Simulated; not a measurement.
Runs of the unnamed code on BiO. It takes space group R3m (No. 160, trigonal). The conventional cell has a = 4.000 Å, b = 4.000 Å, c = 9.367 Å, α = 90.00°, β = 90.00°, γ = 120.00°. Bi (site symmetry 3m) is surrounded by 4 O at 2.41 to 2.44 Å. O (site symmetry 3m) is surrounded by 4 Bi at 2.41 to 2.44 Å. The cell comes from a database or a generator and needn't be the stable form of this composition.

```csv
task,level,potentials or basis,cell,k mesh,cutoff (eV),smearing,basis error allowed,mesh quality,gap on the mesh (eV),pressure (GPa),largest force (eV/Å)
single point,PBE,"all-electron LAPW, scalar-relativistic",as given,5 × 5 × 5,273,fermi-dirac 0.03 eV,0.002 eV/atom,coarse,none,0.4,0.02
density of states,PBEsol,all-electron PAW datasets made for the crystal,as given,8 × 8 × 8,280,fermi-dirac 0.05 eV,-,not flagged,none,(a),0.03
single point,PBE,"all-electron LAPW, scalar-relativistic",as given,8 × 8 × 8,295,gaussian 0.05 eV,0.001 eV/atom,not flagged,none,0.4,0.01
single point,PBE,"all-electron LAPW, scalar-relativistic",the cell as VASP's run set it,8 × 8 × 8,295,gaussian 0.02 eV,0.001 eV/atom,not flagged,none,0.4,0.01
band structure,r2SCAN,"all-electron LAPW, scalar-relativistic",as given,8 × 8 × 8,295,fermi-dirac 0.05 eV,0.001 eV/atom,not flagged,none,-2.0,0.02
```

Alike in all rows: no spin polarisation.

Task: Fill in the values left out.

Result: (a) -2.9.

Caveats: some runs use coarse meshes; spin-orbit coupling is left out, which moves the levels of the heavy elements; an odd number of electrons without spin polarisation forces a metal; a magnetic or distorted state may lie lower; the k mesh is thin for a metal, which can move the energy by tens of meV per atom (some runs); the program warned that the printed levels may be off, so bands, gaps and densities of states are rough (some runs).

A k mesh can miss the band edges, and the runs leave out spin-orbit coupling on Bi.

A gap of «none» marks a metal or a gap under the smearing width.

Not every run made on this cell is shown here.

Timing: 5 timed runs behind this (inputs of 2 atoms) took 8.5 to 59 s of wall time each (median 43 s), on one thread of various Arm Neoverse and Intel Xeon processors. Among them: PBE single point (3 runs), 8.5 to 59 s each; r2SCAN band structure, 52 s. Launch command: `dft run input.yaml --threads 1 --pin off --max-ram 3072MiB --backend cpu --events-out ev --progress --plain --runs-dir out`. This isn't a like-for-like benchmark. The hosts were shared with other jobs. The unnamed code was a development build.
